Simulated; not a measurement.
Theory: DFT PBE, scalar-relativistic, plane waves, PAW. All cells share a 420 eV cutoff and Γ-centred k meshes spaced at most about 0.3 Å⁻¹ (about 0.25 or finer for metals, 2π included). Spin is collinear in cells that carry moments; the others ran without spin or lost their moments.

These are static total energies at zero pressure.

Two forms of FeGe were relaxed alike.

A. (parallel moments up to 1.4 μB)

```yaml
crystal:
  lattice:
    - [4.95938, 0.00000, 0.00000]
    - [-2.47969, 4.29495, 0.00000]
    - [0.00000, 0.00000, 4.05164]
  atoms:
    - { symbol: Ge, position: [0.00000, 0.00000, 0.00000] }
    - { symbol: Ge, position: [0.33333, 0.66667, 0.50000] }
    - { symbol: Ge, position: [0.66667, 0.33333, 0.50000] }
    - { symbol: Fe, position: [0.50000, 0.00000, 0.00000] }
    - { symbol: Fe, position: [0.50000, 0.50000, 0.00000] }
    - { symbol: Fe, position: [0.00000, 0.50000, 0.00000] }
```

B. (no moments)

```yaml
crystal:
  lattice:
    - [2.89351, 0.00000, 0.00000]
    - [0.00000, 2.89351, 0.00000]
    - [0.00000, 0.00000, 2.89351]
  atoms:
    - { symbol: Fe, position: [0.50000, 0.50000, 0.50000] }
    - { symbol: Ge, position: [0.00000, 0.00000, 0.00000] }
```

Question: Which form is favoured at zero pressure, and by what margin per atom?

Answer: A is lower, by 140 meV/atom. A has the CoSn type, space group P6/mmm (No. 191), 14.4 Å³/atom and no gap on its mesh; B has the caesium chloride type, space group Pm-3m (No. 221), 12.1 Å³/atom and no gap. Counting Ge atoms around Fe (those within 1.25 times the shortest such distance or 1.15 times the sum of covalent radii, 1.27 where that leaves under three), A has Fe 6 and B has Fe 8. Their magnetic states differ too, which can make part of the margin. The lower one is the more open, so pressure narrows the difference. Origin: A, reached from a Materials Project cell; B, invented.

The magnetic state reached may not be the lowest. Cells relaxed within their symmetry can be saddle points. Some structure types and database cells were kept out of the candidates from the start, so a known form may be missing.
